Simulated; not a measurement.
## LiAlTe₂: consecutive steps of a trajectory

Method: DFT PBEsol, scalar-relativistic, plane waves, PAW. Cutoff 420 eV, shifted (0.5, 0.5, 0.0 steps) 2×2×1 k-points, Fermi–Dirac smearing of 0.16 eV. The mesh is coarse. No spin polarisation.

16 atoms, starting at 1.06 times the perfect crystal's volume (space group I-42d, the cell as given, not relaxed at this level); Langevin thermostat at 1800 K (friction 0.05 fs⁻¹), fixed cell; 25 steps of 0.75 fs. The run is short and not equilibrated.

Positions in Å, velocities in 0.01 Å/fs, forces in eV/Å; dE is the potential energy from the first frame shown.

```xyz
16
Lattice="3.2381 -3.2381 5.9598 3.2381 -3.2381 -5.9598 6.4763 6.4763 0.0000" Properties=species:S:1:pos:R:3:v100:R:3:forces:R:3 pbc="T T T" time_fs=12.00 dE_eV=0.0000 T_K=1429
Li    3.1246   -3.2230   -0.0326   -0.7755   -0.4483   -1.1053    0.2120   -0.0198    0.1225
Li    3.3626    3.5318   -0.0736   -0.4474    1.3730   -0.6207   -0.3254   -0.4758   -0.1071
Li    3.1849    0.0117    3.0807   -2.4343   -1.0951    2.1531    0.2037    0.0354   -0.0614
Li    6.5800    3.1417   -3.0309    1.7884   -0.7746   -1.3617   -0.1538    0.0690    0.1613
Al    0.1069    0.0825    0.0305    0.2600    1.0061    0.1154   -1.1244   -0.5738   -0.2964
Al    6.5253    0.2087    0.0785    0.3414    1.4500    0.4956   -0.8463   -1.4468   -1.0786
Al    3.2791    0.0532   -3.0474   -0.0550    0.0818   -1.0613   -0.2872   -0.2934    0.4375
Al    6.5127    3.2557    2.9416    0.0835    0.1986   -0.3519   -0.2106    0.0197    0.4870
Te    4.7367   -1.6645   -4.4842   -0.0748   -0.2639   -0.2243    0.4708    0.7845    0.5071
Te    7.9413    1.5701    1.5173   -0.0918   -0.2237    0.0874    1.0177    0.8401    0.7635
Te    1.5066   -1.5071   -1.4222   -0.6137   -0.1040    0.3546    0.7884    0.3898   -0.7345
Te    8.0642   -1.4305   -1.4854   -0.2173    0.5050   -0.0936    0.0516    0.5745   -0.0466
Te    5.0424   -1.5643    1.4396    0.4472    0.4260   -0.0719    0.0091    0.0525    0.0184
Te    8.2445    1.5712   -4.5186    0.2190   -0.2150   -0.4090    0.6895    0.5743    0.0507
Te    4.8495    1.5504   -1.4497    0.0887    0.5968    0.2388   -0.1701   -0.1681   -0.2327
Te   11.3806    1.5189   -1.4912    0.3772    0.0836   -0.1216   -0.3251   -0.3620    0.0092
16
Lattice="3.2381 -3.2381 5.9598 3.2381 -3.2381 -5.9598 6.4763 6.4763 0.0000" Properties=species:S:1:pos:R:3:v100:R:3:forces:R:3 pbc="T T T" time_fs=12.75 dE_eV=0.0637 T_K=1511
Li    3.1171   -3.2267   -0.0387   -1.2141   -0.5590   -0.5047    0.2236   -0.0126    0.1276
Li    3.3591    3.5424   -0.0777   -0.4857    1.4350   -0.4828   -0.3181   -0.4911   -0.1122
Li    3.1692    0.0028    3.1002   -1.7439   -1.2698    3.0379    0.2470    0.0795   -0.0981
Li    6.5939    3.1385   -3.0426    1.9209   -0.0757   -1.7624   -0.1802    0.0775    0.1844
Al    0.1092    0.0898    0.0323    0.3361    0.9459    0.3699   -1.1578   -0.6485   -0.3399
Al    6.5276    0.2196    0.0824    0.2696    1.4470    0.5645   -0.9261   -1.5329   -1.1665
Al    3.2789    0.0549   -3.0558    0.0257    0.3781   -1.1848   -0.2739   -0.2888    0.4900
Al    6.5141    3.2566    2.9383    0.2988    0.0321   -0.5394   -0.2217    0.0182    0.5060
Te    4.7362   -1.6661   -4.4859   -0.0619   -0.1681   -0.2412    0.5245    0.8210    0.5524
Te    7.9404    1.5690    1.5173   -0.1516   -0.0832   -0.0942    1.1042    0.8997    0.8337
Te    1.5017   -1.5079   -1.4196   -0.7088   -0.0871    0.3472    0.7985    0.4088   -0.7499
Te    8.0628   -1.4270   -1.4867   -0.1718    0.4081   -0.2472    0.0414    0.5900   -0.0483
Te    5.0456   -1.5613    1.4394    0.3933    0.3648    0.0172   -0.0150    0.0657    0.0048
Te    8.2458    1.5694   -4.5217    0.1056   -0.2534   -0.4353    0.7099    0.5808    0.0419
Te    4.8506    1.5550   -1.4493    0.1972    0.6256   -0.1356   -0.1804   -0.1776   -0.2520
Te   11.3834    1.5194   -1.4922    0.3695    0.0585   -0.1391   -0.3758   -0.3896    0.0260
16
Lattice="3.2381 -3.2381 5.9598 3.2381 -3.2381 -5.9598 6.4763 6.4763 0.0000" Properties=species:S:1:pos:R:3:v100:R:3:forces:R:3 pbc="T T T" time_fs=13.50 dE_eV=0.1372 T_K=1665
Li    3.1047   -3.2313   -0.0441   -2.0928   -0.6658   -0.9331    0.2426   -0.0042    0.1297
Li    3.3536    3.5554   -0.0807   -0.9661    2.0487   -0.3192   -0.3081   -0.5140   -0.1189
Li    3.1558   -0.0074    3.1212   -1.8420   -1.4481    2.5721    0.2894    0.1307   -0.1404
Li    6.6078    3.1370   -3.0601    1.7874   -0.3344   -2.8845   -0.2079    0.0874    0.2159
Al    0.1113    0.0964    0.0342    0.2301    0.8268    0.1281   -1.1869   -0.7152   -0.3773
Al    6.5309    0.2309    0.0864    0.6056    1.5765    0.4795   -1.0263   -1.6300   -1.2656
Al    3.2789    0.0579   -3.0645   -0.0495    0.4179   -1.1127   -0.2561   -0.2935    0.5425
Al    6.5166    3.2574    2.9355    0.3622    0.1772   -0.1983   -0.2411    0.0220    0.5228
Te    4.7362   -1.6672   -4.4876    0.0596   -0.1267   -0.2017    0.5726    0.8521    0.5964
Te    7.9396    1.5684    1.5166   -0.0778   -0.0700   -0.0980    1.1970    0.9637    0.9137
Te    1.4962   -1.5083   -1.4171   -0.7413   -0.0210    0.3245    0.8076    0.4246   -0.7698
Te    8.0613   -1.4237   -1.4882   -0.2166    0.4826   -0.1646    0.0321    0.6083   -0.0505
Te    5.0481   -1.5587    1.4401    0.2828    0.3345    0.1639   -0.0361    0.0875   -0.0174
Te    8.2467    1.5675   -4.5252    0.1409   -0.2464   -0.4950    0.7397    0.5817    0.0365
Te    4.8522    1.5596   -1.4503    0.2220    0.6113   -0.1076   -0.1867   -0.1819   -0.2646
Te   11.3863    1.5198   -1.4927    0.3823    0.0500   -0.0182   -0.4318   -0.4191    0.0469
16
Lattice="3.2381 -3.2381 5.9598 3.2381 -3.2381 -5.9598 6.4763 6.4763 0.0000" Properties=species:S:1:pos:R:3:v100:R:3:forces:R:3 pbc="T T T" time_fs=14.25 dE_eV=0.2214 T_K=1730
Li    3.0886   -3.2390   -0.0529   -2.2148   -1.3708   -1.4193    0.2666    0.0063    0.1339
Li    3.3463    3.5713   -0.0820   -0.9994    2.1711   -0.0090   -0.2949   -0.5436   -0.1263
Li    3.1435   -0.0190    3.1384   -1.4214   -1.6314    2.0123    0.3350    0.1862   -0.1805
Li    6.6195    3.1385   -3.0799    1.3345    0.7332   -2.4148   -0.2325    0.0944    0.2506
Al    0.1121    0.1020    0.0360   -0.0220    0.6572    0.3650   -1.1993   -0.7674   -0.4011
Al    6.5363    0.2437    0.0904    0.8464    1.8197    0.6046   -1.1637   -1.7551   -1.3836
Al    3.2788    0.0603   -3.0724    0.0238    0.2188   -1.0040   -0.2389   -0.2932    0.5914
Al    6.5201    3.2599    2.9340    0.5634    0.4906   -0.2075   -0.2630    0.0128    0.5329
Te    4.7370   -1.6683   -4.4885    0.1649   -0.1642   -0.0401    0.6053    0.8728    0.6274
Te    7.9391    1.5673    1.5151   -0.0579   -0.2180   -0.2966    1.3039    1.0563    1.0239
Te    1.4904   -1.5087   -1.4140   -0.8087   -0.1073    0.4909    0.8132    0.4384   -0.7929
Te    8.0599   -1.4198   -1.4890   -0.1644    0.5632   -0.0327    0.0243    0.6272   -0.0601
Te    5.0495   -1.5564    1.4415    0.0811    0.2862    0.2119   -0.0440    0.1118   -0.0453
Te    8.2476    1.5660   -4.5283    0.1171   -0.1662   -0.3195    0.7688    0.5809    0.0347
Te    4.8540    1.5639   -1.4508    0.2776    0.5446   -0.0365   -0.1938   -0.1822   -0.2753
Te   11.3893    1.5203   -1.4932    0.4379    0.0706   -0.1005   -0.4869   -0.4456    0.0702
16
Lattice="3.2381 -3.2381 5.9598 3.2381 -3.2381 -5.9598 6.4763 6.4763 0.0000" Properties=species:S:1:pos:R:3:v100:R:3:forces:R:3 pbc="T T T" time_fs=15.00 dE_eV=0.3155 T_K=1789
Li    3.0718   -3.2491   -0.0642   -2.2419   -1.3387   -1.5855    0.2906    0.0188    0.1373
Li    3.3433    3.5855   -0.0816    0.2134    1.6365    0.1079   -0.2952   -0.5712   -0.1419
Li    3.1366   -0.0307    3.1546   -0.4222   -1.4902    2.2885    0.3740    0.2408   -0.2202
Li    6.6285    3.1455   -3.0986    1.0587    1.1481   -2.5583   -0.2504    0.0917    0.2798
Al    0.1125    0.1058    0.0378    0.1324    0.3612    0.1170   -1.2098   -0.8016   -0.4155
Al    6.5435    0.2570    0.0954    1.0563    1.7306    0.7261   -1.3329   -1.9016   -1.5259
Al    3.2788    0.0625   -3.0804   -0.0097    0.3575   -1.1165   -0.2208   -0.2900    0.6388
Al    6.5235    3.2635    2.9327    0.3409    0.4697   -0.1553   -0.2833   -0.0050    0.5429
Te    4.7379   -1.6694   -4.4892    0.0668   -0.1374   -0.1402    0.6323    0.8846    0.6525
Te    7.9392    1.5663    1.5125    0.0897   -0.0565   -0.3894    1.4242    1.1749    1.1617
Te    1.4839   -1.5097   -1.4105   -0.9269   -0.1429    0.4325    0.8243    0.4493   -0.8178
Te    8.0581   -1.4157   -1.4888   -0.3092    0.5119    0.0736    0.0293    0.6440   -0.0691
Te    5.0500   -1.5545    1.4432    0.0693    0.2175    0.2512   -0.0444    0.1396   -0.0753
Te    8.2482    1.5648   -4.5308    0.0264   -0.1460   -0.3434    0.7954    0.5881    0.0423
Te    4.8562    1.5686   -1.4510    0.3141    0.7107   -0.0224   -0.1979   -0.1885   -0.2843
Te   11.3923    1.5210   -1.4940    0.3560    0.1273   -0.1221   -0.5355   -0.4739    0.0947
16
Lattice="3.2381 -3.2381 5.9598 3.2381 -3.2381 -5.9598 6.4763 6.4763 0.0000" Properties=species:S:1:pos:R:3:v100:R:3:forces:R:3 pbc="T T T" time_fs=15.75 dE_eV=0.4073 T_K=1467
Li    3.0554   -3.2581   -0.0740   -2.1485   -1.0638   -1.0302    0.3140    0.0306    0.1365
Li    3.3453    3.5968   -0.0796    0.3116    1.3713    0.4156   -0.3119   -0.5958   -0.1662
Li    3.1351   -0.0425    3.1711    0.0210   -1.6634    2.1139    0.4044    0.2934   -0.2611
Li    6.6345    3.1524   -3.1171    0.5268    0.6702   -2.3680   -0.2616    0.0899    0.3071
Al    0.1127    0.1081    0.0384   -0.0863    0.2425    0.0253   -1.2169   -0.8152   -0.4161
Al    6.5511    0.2681    0.1006    0.9897    1.2203    0.6435   -1.5022   -2.0310   -1.6674
Al    3.2800    0.0660   -3.0879    0.3331    0.5940   -0.8992   -0.2030   -0.2939    0.6820
Al    6.5248    3.2662    2.9320    0.0149    0.2701   -0.0259   -0.2918   -0.0217    0.5494
Te    4.7382   -1.6700   -4.4900    0.0194   -0.0277   -0.0817    0.6533    0.8859    0.6720
Te    7.9402    1.5659    1.5094    0.1804   -0.0501   -0.4365    1.5322    1.2933    1.2994
Te    1.4777   -1.5098   -1.4077   -0.7461    0.1066    0.3263    0.8395    0.4505   -0.8461
Te    8.0556   -1.4125   -1.4876   -0.3560    0.3575    0.2459    0.0463    0.6527   -0.0750
Te    5.0510   -1.5525    1.4452    0.2010    0.3232    0.2761   -0.0484    0.1678   -0.1038
Te    8.2484    1.5635   -4.5333    0.0267   -0.1903   -0.3186    0.8241    0.5998    0.0568
Te    4.8586    1.5741   -1.4516    0.3127    0.7344   -0.1223   -0.1931   -0.2025   -0.2859
Te   11.3951    1.5217   -1.4955    0.3813    0.0441   -0.2695   -0.5849   -0.5038    0.1186
16
Lattice="3.2381 -3.2381 5.9598 3.2381 -3.2381 -5.9598 6.4763 6.4763 0.0000" Properties=species:S:1:pos:R:3:v100:R:3:forces:R:3 pbc="T T T" time_fs=16.50 dE_eV=0.4914 T_K=1457
Li    3.0401   -3.2672   -0.0825   -1.9192   -1.3429   -1.2372    0.3349    0.0437    0.1321
Li    3.3489    3.6075   -0.0777    0.6615    1.4687    0.0973   -0.3327   -0.6213   -0.1924
Li    3.1366   -0.0564    3.1873    0.3906   -2.0257    2.2166    0.4337    0.3489   -0.3035
Li    6.6410    3.1547   -3.1334    1.2256   -0.0521   -1.9718   -0.2751    0.0978    0.3342
Al    0.1122    0.1095    0.0384   -0.0344    0.1343   -0.0157   -1.2147   -0.8133   -0.4089
Al    6.5586    0.2766    0.1045    0.9959    1.0619    0.3979   -1.6511   -2.1340   -1.7878
Al    3.2818    0.0704   -3.0944    0.1518    0.5605   -0.8383   -0.1857   -0.3029    0.7161
Al    6.5241    3.2687    2.9311   -0.2132    0.3840   -0.2040   -0.2868   -0.0454    0.5545
Te    4.7387   -1.6704   -4.4907    0.1215   -0.0718   -0.0985    0.6640    0.8801    0.6854
Te    7.9420    1.5657    1.5063    0.2997   -0.0052   -0.4051    1.6181    1.3968    1.4242
Te    1.4724   -1.5087   -1.4054   -0.6646    0.1955    0.2898    0.8552    0.4425   -0.8732
Te    8.0529   -1.4107   -1.4855   -0.3591    0.1253    0.3153    0.0660    0.6601   -0.0851
Te    5.0525   -1.5496    1.4477    0.1987    0.4459    0.3757   -0.0554    0.1900   -0.1295
Te    8.2486    1.5624   -4.5359    0.0196   -0.1057   -0.3751    0.8514    0.6101    0.0699
Te    4.8611    1.5792   -1.4528    0.3528    0.6353   -0.2095   -0.1838   -0.2168   -0.2817
Te   11.3977    1.5218   -1.4981    0.3242   -0.0150   -0.4313   -0.6380   -0.5364    0.1455
```

**Question.** What is the next frame? The thermostat's random kicks make it one of many possible.

**Answer.**
```xyz
16
Lattice="3.2381 -3.2381 5.9598 3.2381 -3.2381 -5.9598 6.4763 6.4763 0.0000" Properties=species:S:1:pos:R:3:v100:R:3:forces:R:3 pbc="T T T" time_fs=17.25 dE_eV=0.5742 T_K=1426
Li    3.0251   -3.2777   -0.0932   -2.0917   -1.4643   -1.6336    0.3545    0.0564    0.1293
Li    3.3538    3.6192   -0.0767    0.6302    1.6531    0.1504   -0.3566   -0.6503   -0.2211
Li    3.1384   -0.0725    3.2036    0.0678   -2.2683    2.1347    0.4693    0.4122   -0.3499
Li    6.6481    3.1533   -3.1466    0.6599   -0.3253   -1.5549   -0.2915    0.1122    0.3594
Al    0.1112    0.1104    0.0385   -0.2400    0.0982    0.0361   -1.2064   -0.8064   -0.3993
Al    6.5662    0.2836    0.1070    1.0295    0.7809    0.2721   -1.7866   -2.2182   -1.8903
Al    3.2814    0.0754   -3.1003   -0.2665    0.7771   -0.7304   -0.1507   -0.3305    0.7448
Al    6.5216    3.2714    2.9298   -0.4330    0.3288   -0.1446   -0.2696   -0.0725    0.5601
Te    4.7399   -1.6713   -4.4922    0.1750   -0.1543   -0.2999    0.6629    0.8814    0.7037
Te    7.9438    1.5657    1.5034    0.1893    0.0085   -0.3464    1.6894    1.4880    1.5385
Te    1.4679   -1.5074   -1.4030   -0.5281    0.1523    0.3582    0.8663    0.4324   -0.9006
Te    8.0503   -1.4089   -1.4833   -0.3435    0.3428    0.2751    0.0841    0.6619   -0.0980
Te    5.0543   -1.5467    1.4511    0.2818    0.3302    0.5280   -0.0711    0.2176   -0.1621
Te    8.2486    1.5612   -4.5388   -0.0097   -0.2185   -0.4110    0.8774    0.6226    0.0831
Te    4.8631    1.5831   -1.4550    0.1717    0.4168   -0.3732   -0.1719   -0.2293   -0.2718
Te   11.4006    1.5216   -1.5011    0.4371   -0.0318   -0.3667   -0.6996   -0.5775    0.1741
```

Wall-clock times with 16 atoms in the input: PBEsol single point, 4.5 s; PBEsol dynamics run, 66 s. They ran on 4 threads (processor not recorded). Launch command: `dft run input.yaml --threads 4 --pin off --max-ram 5120MiB --backend cpu --events-out ev --progress --plain --runs-dir out`. This isn't a like-for-like benchmark. The program was a development build.
